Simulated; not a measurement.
**YTl: strain energy, fitted**

YTl, Pm-3m, a = 3.782 Å. The structure is a COD entry; whether it is the stable form wasn't checked. The program: r2SCAN, PAW, 500 eV, Γ-centred 14×14×14 mesh on 2 atoms, Gaussian smearing 0.10 eV; no spin polarisation. Series: strain along c alone, the other axes held, atoms fixed by symmetry; x is the strain in per cent. y is the free energy over the unstrained cell, V0 = 27.046 Å³/atom.

| x (%) | y (meV/atom) |
| --- | --- |
| -6.0 | ? |
| -4.0 | 9.84 |
| -2.0 | 2.23 |
| 0.0 | 0.00 |
| 2.0 | 2.35 |
| 4.0 | 8.73 |
| 6.0 | 18.81 |

Problem. Fit y = c2 x² + c3 x³ to the other rows, turn c2 into a modulus, and predict the missing energy.

Solution. Least squares on the rows shown. y = 0.57805 x² − 0.0091315 x³. In eV per unit strain² c2 is 5.780; this is C33 with relaxed ions (E = ½ C33 V0 ε²): 2 × 5.780 × 160.2 / (27.046) = 68 GPa. The unstrained cell keeps some stress along the strain, worth a slope of 0.08 meV/atom per %, which the form leaves out. At x = -6.0 the fit asked for gives 22.78 meV/atom. The run gave 24.06 meV/atom, so the fit is 1.28 meV/atom too low, 5.3 % of the span of the series, against an rms of 0.09 meV/atom on the fitted rows. The row lies outside the fitted range. With a term in x⁴ added, a fit to the same known rows predicts 22.51 meV/atom, further off still.

Spin–orbit coupling is left out, which can shift energies with elements as heavy as these.

Time and hardware: 7 of the runs behind this (r2SCAN single point; inputs of 2 atoms) needed 5.3 to 27 s of wall time each (median 23 s), on one thread of AMD EPYC 9R45 (Zen 5) or Intel Xeon at 2.7 GHz. Launch command: `dft run input.yaml --threads 1 --pin off --max-ram 2560MiB --backend cpu --events-out ev --progress --plain --runs-dir out`. The hosts were shared with other jobs. The program was a development build.
